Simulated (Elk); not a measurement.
# NbRh (Pmma) in Elk: equation of state

Aim: energy against volume of NbRh in PBEsol, for its equilibrium volume and stiffness.

Program: Elk 11.2.3 (patched build). These are calculated values, not measurements. Logs are shortened: lines on timing, memory, paths and dates and some standing lists are left out, and cuts for length are marked.

### Step 1. The structure

It takes space group Pmma (No. 51, orthorhombic). The conventional cell has a = 4.510 Å, b = 2.813 Å, c = 4.808 Å, α = 90.00°, β = 90.00°, γ = 90.00°. Around Rh (site symmetry mm2) lie 8 Nb at 2.74 to 2.83 Å and 4 Rh at 2.80 to 2.81 Å. Around Nb (site symmetry mm2) lie 8 Rh at 2.74 to 2.83 Å and 4 Nb at 2.81 to 2.85 Å.

### Step 2. Equation of state, PBEsol, 14.33 Å³/atom (volume scaled by 0.94)

File elk.in:

```
tasks
  0

xctype
  22

rgkmax
  10.0

gmaxvr
  20.0

lmaxapw
  10

lmaxo
  10

nrmtscf
  1.5

nxlo
  2

lorbcnd
  .true.

nempty
  8

epspot
  1e-06

epsengy
  1e-05

maxscl
  120

stype
  3

swidth
  0.001837466

tforce
  .true.

sppath
  './'

avec
  8.34868406892 0.00000000000 0.00000000000
  0.00000000000 5.20728343365 0.00000000000
  0.00000000000 0.00000000000 8.90032660829

atoms
  2
  'Rh.in'
  2
  0.7500000000 0.5000000000 0.3280000000   0.000 0.000 0.000
  0.2500000000 0.5000000000 0.6720000000   0.000 0.000 0.000
  'Nb.in'
  2
  0.7500000000 0.0000000000 0.8180000000   0.000 0.000 0.000
  0.2500000000 0.0000000000 0.1820000000   0.000 0.000 0.000

ngridk
  6 9 6
```

File Rh.in:

```
 'Rh'                                       : spsymb
 'rhodium'                                  : spname
  -45.0000                                  : spzn
   187585.2511                              : spmass
  0.298142E-06    2.4300    45.1320    600    : rminsp, rmt, rmaxsp, nrmt
  15                                        : nstsp
   1   0   1   2.00000  T                   : nsp, lsp, ksp, occsp, spcore
   2   0   1   2.00000  T
   2   1   1   2.00000  T
   2   1   2   4.00000  T
   3   0   1   2.00000  T
   3   1   1   2.00000  T
   3   1   2   4.00000  T
   3   2   2   4.00000  T
   3   2   3   6.00000  T
   4   0   1   2.00000  F
   4   1   1   2.00000  F
   4   1   2   4.00000  F
   4   2   2   4.00000  F
   4   2   3   4.00000  F
   5   0   1   1.00000  F
   1                                        : apword
    0.1500   0  F                           : apwe0, apwdm, apwve
   0                                        : nlx
   6                                        : nlorb
   0   2                                    : lorbl, lorbord
    0.1500   0  F                           : lorbe0, lorbdm, lorbve
    0.1500   1  F
   1   2                                    : lorbl, lorbord
    0.1500   0  F                           : lorbe0, lorbdm, lorbve
    0.1500   1  F
   2   2                                    : lorbl, lorbord
    0.1500   0  F                           : lorbe0, lorbdm, lorbve
    0.1500   1  F
   0   2                                    : lorbl, lorbord
    0.1500   0  F                           : lorbe0, lorbdm, lorbve
   -3.0301   0  T
   1   2                                    : lorbl, lorbord
    0.1500   0  F                           : lorbe0, lorbdm, lorbve
   -1.8089   0  T
   2   2                                    : lorbl, lorbord
    0.1500   0  F                           : lorbe0, lorbdm, lorbve
   -0.2190   0  T
```

File Nb.in:

```
 'Nb'                                       : spsymb
 'niobium'                                  : spname
  -41.0000                                  : spzn
   169357.9704                              : spmass
  0.312348E-06    2.4300    48.5558    600    : rminsp, rmt, rmaxsp, nrmt
  15                                        : nstsp
   1   0   1   2.00000  T                   : nsp, lsp, ksp, occsp, spcore
   2   0   1   2.00000  T
   2   1   1   2.00000  T
   2   1   2   4.00000  T
   3   0   1   2.00000  T
   3   1   1   2.00000  T
   3   1   2   4.00000  T
   3   2   2   4.00000  T
   3   2   3   6.00000  T
   4   0   1   2.00000  F
   4   1   1   2.00000  F
   4   1   2   4.00000  F
   4   2   2   3.00000  F
   4   2   3   1.00000  F
   5   0   1   1.00000  F
   1                                        : apword
    0.1500   0  F                           : apwe0, apwdm, apwve
   0                                        : nlx
   6                                        : nlorb
   0   2                                    : lorbl, lorbord
    0.1500   0  F                           : lorbe0, lorbdm, lorbve
    0.1500   1  F
   1   2                                    : lorbl, lorbord
    0.1500   0  F                           : lorbe0, lorbdm, lorbve
    0.1500   1  F
   2   2                                    : lorbl, lorbord
    0.1500   0  F                           : lorbe0, lorbdm, lorbve
    0.1500   1  F
   0   2                                    : lorbl, lorbord
    0.1500   0  F                           : lorbe0, lorbdm, lorbve
   -2.1446   0  T
   1   2                                    : lorbl, lorbord
    0.1500   0  F                           : lorbe0, lorbdm, lorbve
   -1.2440   0  T
   2   2                                    : lorbl, lorbord
    0.1500   0  F                           : lorbe0, lorbdm, lorbve
   -0.1141   0  T
```

Potentials or basis: APW+lo converged.

Started as:

```
> OMP_NUM_THREADS=4 elk
```

INFO.OUT:

```text
┌─────────────────────────┐
│ Elk code version 11.2.3 │
└─────────────────────────┘

All units are atomic (Hartree, Bohr, etc.)

┌─────────────────────────────────────────────────┐
│ Ground-state run starting from atomic densities │
└─────────────────────────────────────────────────┘

Lattice vectors :
   8.348684069       0.000000000       0.000000000
   0.000000000       5.207283434       0.000000000
   0.000000000       0.000000000       8.900326608

Reciprocal lattice vectors :
  0.7525958888       0.000000000       0.000000000
   0.000000000       1.206614809       0.000000000
   0.000000000       0.000000000      0.7059499706

Unit cell volume      :    386.9324807
Brillouin zone volume :   0.6410684701

Muffin-tin inner radius fraction :   0.1000000000E-01

Nuclei treated as point charges

Species : 1 (Rh)
 parameters loaded from : Rh.in
 name : rhodium
 nuclear charge    :   -45.00000000
 electronic charge :    45.00000000
 atomic mass :    187585.2511
 muffin-tin radius :    2.430000000
 number of radial points in muffin-tin :    897
 inner part over the whole radius :   0.9972273441E-02
 number on inner part of muffin-tin    :    644
 approximate nuclear radius :   0.8524867730E-04
 number of mesh points to nuclear radius :    334
 atomic positions (lattice), magnetic fields (Cartesian) :
  1 :   0.25000000  0.00000000  0.32800000    0.00000000  0.00000000  0.00000000
  2 :  -0.25000000  0.00000000 -0.32800000    0.00000000  0.00000000  0.00000000

Species : 2 (Nb)
 parameters loaded from : Nb.in
 name : niobium
 nuclear charge    :   -41.00000000
 electronic charge :    41.00000000
 atomic mass :    169357.9704
 muffin-tin radius :    2.430000000
 number of radial points in muffin-tin :    897
 inner part over the whole radius :   0.9922361070E-02
 number on inner part of muffin-tin    :    643
 approximate nuclear radius :   0.8268951942E-04
 number of mesh points to nuclear radius :    331
 atomic positions (lattice), magnetic fields (Cartesian) :
  1 :   0.25000000  0.50000000 -0.18200000    0.00000000  0.00000000  0.00000000
  2 :  -0.25000000  0.50000000  0.18200000    0.00000000  0.00000000  0.00000000

Total number of atoms per unit cell :    4
Total muffin-tin volume :    240.4182444
 ratio of muffin-tin to unit cell volume :   0.6213441785

Spin treatment :
 spin-unpolarised

Number of Bravais lattice symmetries :    8
Number of crystal symmetries         :    8
Crystal has inversion symmetry
Real symmetric eigensolver will be used

k-point grid :      6     9     6
k-point offset :    0.000000000       0.000000000       0.000000000
k-point set is reduced with full crystal symmetry group
Total number of k-points :       80

Muffin-tin radius times maximum |G+k| :    10.00000000
 using average radius
Maximum |G+k| for APW functions       :    4.115226337
Maximum (1/2)|G+k|²                   :    8.467543904
Maximum |G| for potential and density :    20.00000000
Constant for pseudocharge density :   12
 order of it for each species :   19  19
 order of it for pair densities of each species (exact exchange by exxq0 0: 23) :   19  19
Radial integration step length :    1

G-vector grid sizes :     54    35    60
Number of G-vectors :    52353

Maximum angular momentum used for
 APW functions            :   10
 outer part of muffin-tin :   10
 inner part of muffin-tin :    2

Total nuclear charge    :   -172.0000000
Total core charge       :    112.0000000
Total valence charge    :    60.00000000
Total excess charge     :    0.000000000
Total electronic charge :    172.0000000

Effective Wigner radius, rₛ :   0.8128418280

Number of empty states         :     32
Total number of valence states :     63
Total number of core states    :    112

Conduction state local-orbitals added automatically
Third-order local-orbitals added for an l without core states : F
Total number of local-orbitals :    620

Exchange-correlation functional :     22     0     0
 PBEsol, Phys. Rev. Lett. 100, 136406 (2008)
 gradient requirement :    1
 generalised gradient approximation (GGA)

Smearing type :    3
[... 16 lines left out ...]

Energies :
 Fermi                       :     0.31905887086967
 sum of occupied eigenvalues :     -10236.990719443
 electron kinetic            :      17857.736289313
 core electron kinetic       :      17406.139649598
 Coulomb                     :     -34555.816902149
 Coulomb potential           :     -27425.718517828
 nuclear-nuclear             :     -2327.5214474889
 electron-nuclear            :     -37095.061520184
 Madelung                    :     -20842.957643235
 xc potential                :     -669.00849092744
 exchange                    :     -496.10156937640
 correlation                 :     -10.287626540422
 electron entropic           :    -0.10638582124773E-02
 total energy                :     -17204.470872611

Density of states at Fermi energy :    94.55525875
 (states/Hartree/unit cell)
[... 6 lines left out ...]
Charges :
 core                        :    112.0000000
 valence                     :    60.00000000
 interstitial                :    6.898419142
 muffin-tins (core leakage)
  species : 1 (Rh)
   atom 1                    :    43.72506598     ( -0.1069857447E-05)
   atom 2                    :    43.72506598     ( -0.1069857447E-05)
  species : 2 (Nb)
   atom 1                    :    38.82572444     (  0.2591018060E-05)
   atom 2                    :    38.82572444     (  0.2591018060E-05)
 total in muffin-tins        :    165.1015809
 total calculated charge     :    171.9999824
 total charge                :    172.0000000
 error                       :   0.1759031247E-04

┌─────────────────┐
│ Loop number : 2 │
└─────────────────┘

Energies :
 Fermi                       :     0.32075283082315
 sum of occupied eigenvalues :     -10236.941361354
 electron kinetic            :      17858.026174105
 core electron kinetic       :      17406.115601717
 Coulomb                     :     -34556.186124038
 Coulomb potential           :     -27425.502440274
 nuclear-nuclear             :     -2327.5214474889
 electron-nuclear            :     -37096.028259850
 Madelung                    :     -20843.434903901
 xc potential                :     -669.46509518483
 exchange                    :     -496.12545809163
 correlation                 :     -10.287658724951
 electron entropic           :    -0.10656040377412E-02
 total energy                :     -17204.574132353

Density of states at Fermi energy :    94.82206631
 (states/Hartree/unit cell)
[... 6 lines left out ...]
Charges :
 core                        :    112.0000000
 valence                     :    60.00000000
 interstitial                :    6.885108781
 muffin-tins (core leakage)
  species : 1 (Rh)
   atom 1                    :    43.73407862     ( -0.1069967379E-05)
   atom 2                    :    43.73407862     ( -0.1069967379E-05)
  species : 2 (Nb)
   atom 1                    :    38.82336699     (  0.2585438867E-05)
   atom 2                    :    38.82336699     (  0.2585438867E-05)
 total in muffin-tins        :    165.1148912
 total calculated charge     :    171.9999824
 total charge                :    172.0000000
 error                       :   0.1759542755E-04

RMS change in Kohn-Sham potential (target) :   0.8176764276E-01 (  0.1000000000E-05)
Absolute change in total energy (target)   :   0.1032597426     (  0.1000000000E-04)

[... 14 loops left out; their totals and residuals stand in TOTENERGY.OUT and RMSDVS.OUT ...]

┌──────────────────┐
│ Loop number : 17 │
└──────────────────┘

Energies :
 Fermi                       :     0.53368459811463
 sum of occupied eigenvalues :     -10208.840642176
 electron kinetic            :      17873.844187582
 core electron kinetic       :      17406.967084392
 Coulomb                     :     -34569.153293844
 Coulomb potential           :     -27416.106451110
 nuclear-nuclear             :     -2327.5214474889
 electron-nuclear            :     -37131.765290933
 Madelung                    :     -20861.100068289
 xc potential                :     -666.57837864754
 exchange                    :     -497.04784263019
 correlation                 :     -10.287665618469
 electron entropic           :    -0.13313230064388E-02
 total energy                :     -17202.645945834

Density of states at Fermi energy :    124.3055171
 (states/Hartree/unit cell)
[... 6 lines left out ...]
Charges :
 core                        :    112.0000000
 valence                     :    60.00000000
 interstitial                :    6.294407305
 muffin-tins (core leakage)
  species : 1 (Rh)
   atom 1                    :    43.87808363     ( -0.1073494190E-05)
   atom 2                    :    43.87808363     ( -0.1073494190E-05)
  species : 2 (Nb)
   atom 1                    :    38.97471272     (  0.2337062433E-05)
   atom 2                    :    38.97471272     (  0.2337062433E-05)
 total in muffin-tins        :    165.7055927
 total calculated charge     :    171.9999818
 total charge                :    172.0000000
 error                       :   0.1823401644E-04

RMS change in Kohn-Sham potential (target) :   0.1085522641E-06 (  0.1000000000E-05)
Absolute change in total energy (target)   :   0.6484118785E-05 (  0.1000000000E-04)

Convergence targets achieved

┌──────────────────┐
│ Loop number : 18 │
└──────────────────┘

Energies :
 Fermi                       :     0.53368463341694
 sum of occupied eigenvalues :     -10208.840637681
 electron kinetic            :      17873.844188238
 core electron kinetic       :      17406.967084907
 Coulomb                     :     -34569.153292945
 Coulomb potential           :     -27416.106453527
 nuclear-nuclear             :     -2327.5214474889
 electron-nuclear            :     -37131.765286663
 Madelung                    :     -20861.100066182
 xc potential                :     -666.57837239144
 exchange                    :     -497.04784251046
 correlation                 :     -10.287665616269
 electron entropic           :    -0.13313230765564E-02
 total energy                :     -17202.645944157

Density of states at Fermi energy :    124.3055278
 (states/Hartree/unit cell)
[... 6 lines left out ...]
Charges :
 core                        :    112.0000000
 valence                     :    60.00000000
 interstitial                :    6.294407325
 muffin-tins (core leakage)
  species : 1 (Rh)
   atom 1                    :    43.87808348     ( -0.1073492840E-05)
   atom 2                    :    43.87808348     ( -0.1073492840E-05)
  species : 2 (Nb)
   atom 1                    :    38.97471286     (  0.2337063933E-05)
   atom 2                    :    38.97471286     (  0.2337063933E-05)
 total in muffin-tins        :    165.7055927
 total calculated charge     :    171.9999818
 total charge                :    172.0000000
 error                       :   0.1823402312E-04

┌──────────────────────────────┐
│ Self-consistent loop stopped │
└──────────────────────────────┘

Wrote STATE.OUT

Warning : forces can be off the total's slope at a low rgkmax or by a GGA

Forces :
 species :    1 (Rh)
  atom :    1
   Hellmann-Feynman          :     0.00000000   -0.00000000    0.11193951
   IBS                       :    -0.00000000    0.00000000   -0.12608424
   total force               :    -0.00000000    0.00000000   -0.01414473
   total magnitude           :     0.01414473
  atom :    2
   Hellmann-Feynman          :     0.00000000    0.00000000   -0.11193951
   IBS                       :     0.00000000    0.00000000    0.12608424
   total force               :     0.00000000    0.00000000    0.01414473
   total magnitude           :     0.01414473
 species :    2 (Nb)
  atom :    1
   Hellmann-Feynman          :     0.00000000   -0.00000000   -0.01860247
   IBS                       :     0.00000000    0.00000000    0.01390301
   total force               :     0.00000000   -0.00000000   -0.00469946
   total magnitude           :     0.00469946
  atom :    2
   Hellmann-Feynman          :     0.00000000    0.00000000    0.01860247
   IBS                       :     0.00000000   -0.00000000   -0.01390301
   total force               :     0.00000000    0.00000000    0.00469946
   total magnitude           :     0.00469946
```

It took 6 min on 4 threads of Arm Neoverse V1, shared host; peak memory 0.61 GiB.

What came out:

```
Free energy                          : -468107.8432 eV
Largest force                        : 0.727 eV/Å
Band gap on the k mesh               : none (metal or under the smearing width)
Density of states at the Fermi level : 4.57 states/eV per cell
```

Caveat: forces at this basis size can be off by some per cent.

### Step 3. Equation of state, PBEsol, 14.64 Å³/atom (volume scaled by 0.96)

elk.in, as its differences from that of step 2:

```diff
@@ -52,5 +52,5 @@
 avec
-  8.34868406892 0.00000000000 0.00000000000
-  0.00000000000 5.20728343365 0.00000000000
-  0.00000000000 0.00000000000 8.90032660829
+  8.40747955587 0.00000000000 0.00000000000
+  0.00000000000 5.24395565195 0.00000000000
+  0.00000000000 0.00000000000 8.96300702993
```

Rh.in is that of step 2.

Nb.in is that of step 2.

Potentials or basis: APW+lo converged.

Started as:

```
> OMP_NUM_THREADS=4 elk
```

Run time: 6.2 min. Hardware: 4 threads of Arm Neoverse V1, shared host; peak memory 0.6 GiB.

The run converged. Its results:

```
Free energy                          : -468107.9651 eV
Largest force                        : 0.702 eV/Å
Band gap on the k mesh               : none (metal or under the smearing width)
Density of states at the Fermi level : 4.63 states/eV per cell
```

Caveat: forces at this basis size can be off by some per cent.

### Step 4. Equation of state, PBEsol, 14.94 Å³/atom (volume scaled by 0.98)

elk.in, as its differences from that of step 3:

```diff
@@ -52,5 +52,5 @@
 avec
-  8.40747955587 0.00000000000 0.00000000000
-  0.00000000000 5.24395565195 0.00000000000
-  0.00000000000 0.00000000000 8.96300702993
+  8.46546400582 0.00000000000 0.00000000000
+  0.00000000000 5.28012200626 0.00000000000
+  0.00000000000 0.00000000000 9.02482282476
```

Rh.in is that of step 3.

Nb.in is that of step 3.

Started as:

```
> OMP_NUM_THREADS=4 elk
```

It took 6.2 min on 4 threads of Arm Neoverse V1, shared host; peak memory 0.68 GiB.

It converged, with:

| Property | Result |
| --- | --- |
| Free energy | -468108.0399 eV |
| Largest force | 0.679 eV/Å |
| Band gap on the k mesh | none (metal or under the smearing width) |
| Density of states at the Fermi level | 4.70 states/eV per cell |

Caveat: forces at this basis size can be off by some per cent.

### Step 5. Equation of state, PBEsol, 15.25 Å³/atom

elk.in, as its differences from that of step 4:

```diff
@@ -52,5 +52,5 @@
 avec
-  8.46546400582 0.00000000000 0.00000000000
-  0.00000000000 5.28012200626 0.00000000000
-  0.00000000000 0.00000000000 9.02482282476
+  8.52266482206 0.00000000000 0.00000000000
+  0.00000000000 5.31579958857 0.00000000000
+  0.00000000000 0.00000000000 9.08580320720
```

Rh.in is that of step 4.

Nb.in is that of step 4.

Started as:

```
> OMP_NUM_THREADS=4 elk
```

Run time: 6.1 min. Hardware: 4 threads of Arm Neoverse V1, shared host; peak memory 0.64 GiB.

It converged, with:

```
Free energy                          : -468108.0722 eV
Largest force                        : 0.657 eV/Å
Band gap on the k mesh               : none (metal or under the smearing width)
Density of states at the Fermi level : 4.78 states/eV per cell
```

Caveat: forces at this basis size can be off by some per cent.

[end of part 1 of 2]
